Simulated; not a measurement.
MnPt3: a faulty run and its cure

Someone meant to compute MnPt3 with PBE, plane waves and PAW and wrote this input.

```yaml
crystal:
  lattice:
    - [7.3642656427, 0.0, 0.0]
    - [0.0, 7.3642656427, 0.0]
    - [0.0, 0.0, 7.3642656427]
  atoms:
    - { symbol: Mn, position: [0.0, 0.0, 0.0], spin: 4.13 }
    - { symbol: Pt, position: [0.0, 0.5, 0.5], spin: 0.17 }
    - { symbol: Pt, position: [0.5, 0.0, 0.5], spin: 0.17 }
    - { symbol: Pt, position: [0.5, 0.5, 0.0], spin: 0.17 }
basis:
  ecutwfc: 420
kpoints:
  mp_grid: { grid: [4, 4, 4] }
hamiltonian:
  xc: pbe
scf:
  occupations: { method: gaussian, width: 0.1 }
  max_iter: 81
output:
  forces: true
  stress: true
  eigenvalues: true
  populations: true
magnetization:
  spin_polarized: true
```

Command:

```bash
dft run input.yaml --threads 1 --pin off --max-ram 2560MiB --backend cpu --events-out ev --progress --plain --runs-dir out
```

From the log (HF is the Harris–Foulkes energy, dr2 the density residual in eV):

```text
Symmetry: 12 space group operations
k-points: 13 of 64
Initial density: read from a saved state, or passed on in memory by an earlier SCF of this step, an earlier step, the calling program or the single point that the run made first
Starting moments: Σ|m| = 4.64 μB on 4 of 4 sites; this step starts from the density that it was given
SCF 2 converged in 12 iterations: F = -41448.569910 eV  dr2 = 1.68e-8
SCF 3 converged in 4 iterations: F = -41448.569910 eV  dr2 = 4.15e-10
Symmetry: 8 space group operations
k-points: 18 of 64
an SCF from an earlier converged SCF that another search, or another magnetic order, replaced, along what its orbitals showed of its open shells (or to have them read), with 40 of the crystal's symmetry operations given up (18 k-points in place of 10), reached no lower state that the run goes on to. This is no proof of a minimum
Symmetry: 4 space group operations
k-points: 24 of 64
SCF iter   2: HF=-41494.016228 eV  Δρ=1.61e-1 (↑1.61e-1 ↓1.08e-1) dr2=5.52e2  dr2_m=1.76e1  M=6.035 μB ∫|m|=6.064 μB
SCF iter   3: HF=-41456.932186 eV  Δρ=8.96e-2 (↑9.02e-3 ↓8.96e-2) dr2=1.17e2  dr2_m=6.34e0  M=10.999 μB ∫|m|=11.135 μB
SCF iter   4: HF=-41448.876660 eV  Δρ=1.79e-2 (↑2.96e-3 ↓1.79e-2) dr2=2.90e0  dr2_m=2.37e-1  M=10.881 μB ∫|m|=10.883 μB
an SCF along what the orbitals of the run's state read of its open shells (or to have them read: on a GPU, or by another smearing), with 44 of the crystal's symmetry operations given up (24 k-points in place of 10), reached no lower state that the run goes on to. This is no proof of a minimum
SCF converged after 4 iterations
Stability not told: the lowest value that the SCF's own minimisation read on its close, 9.7e-2 (residual 7.7e-6), is positive but too near zero to vouch for directions that it does not look along: no lower mode is shown, and none is ruled out
Magnetization: 10.9953 μB (39.9977 up, 29.0023 down)
Absolute magnetization: 10.9953 μB (∫|ρ↑−ρ↓|, with the PAW one-centre terms)
Per-site moments (μB) at R_I (Å): [(5.5937, 2.1480), (1.7385, 2.1480), (1.7385, 2.1480), (1.7385, 2.1480)]
Free energy (F): -41448.569910 eV
E sigma→0 (E₀):  -41448.493615 eV
Entropy (-TS):   -0.152590 eV (-38.147 meV/atom)
Fermi energy:    -1.104603 eV
--- Forces (eV/Å), atoms counted from 1 ---
  atom   1  Mn    -0.00000000    -0.00000000    -0.00000000
  atom   2  Pt     0.00000000     0.00000000     0.00000000
  atom   3  Pt     0.00000000    -0.00000000     0.00000000
  atom   4  Pt     0.00000000     0.00000000     0.00000000
--- Stress (GPa, compression-positive) ---
       -0.932618      -0.013395      -0.013395
       -0.013395      -0.932618      -0.013395
       -0.013395      -0.013395      -0.932618
  P = ⅓ Tr σ = -0.9326 GPa (-9.326 kbar)
```

**Question.** The run converged, but its numbers aren't those of the intended crystal and state. Why?

**Answer.** The fault is lattice vectors in bohr read as angstrom. Every length is 1.89 times too long, so the atoms are nearly free. The cure is the vectors in angstrom.

Mended input, as a difference (which also takes the mesh and iteration limit and starting moments of the reference run):

```diff
 crystal:
   lattice:
-    - [7.3642656427, 0.0, 0.0]
-    - [0.0, 7.3642656427, 0.0]
-    - [0.0, 0.0, 7.3642656427]
+    - [3.897, 0.0, 0.0]
+    - [0.0, 3.897, 0.0]
+    - [0.0, 0.0, 3.897]
   atoms:
-    - { symbol: Pt, position: [0.0, 0.5, 0.5], spin: 0.17 }
-    - { symbol: Pt, position: [0.5, 0.0, 0.5], spin: 0.17 }
-    - { symbol: Pt, position: [0.5, 0.5, 0.0], spin: 0.17 }
+    - { symbol: Pt, position: [0.0, 0.5, 0.5], spin: 0.14 }
+    - { symbol: Pt, position: [0.5, 0.0, 0.5], spin: 0.14 }
+    - { symbol: Pt, position: [0.5, 0.5, 0.0], spin: 0.14 }
 kpoints:
-  mp_grid: { grid: [4, 4, 4] }
+  mp_grid: { grid: [12, 12, 12] }
 scf:
-  max_iter: 81
```

The mended run converges, with a pressure of 5.26 GPa, no gap, site moments (μB) Mn +3.76, Pt +0.15 (×3). The faulty run's energy lay 5.19 eV per atom higher. The faulty run also carried warnings: stability check not made.

The mended run took 40 s on 1 thread of Arm Neoverse V1, on a shared host, peak memory 0.58 GiB.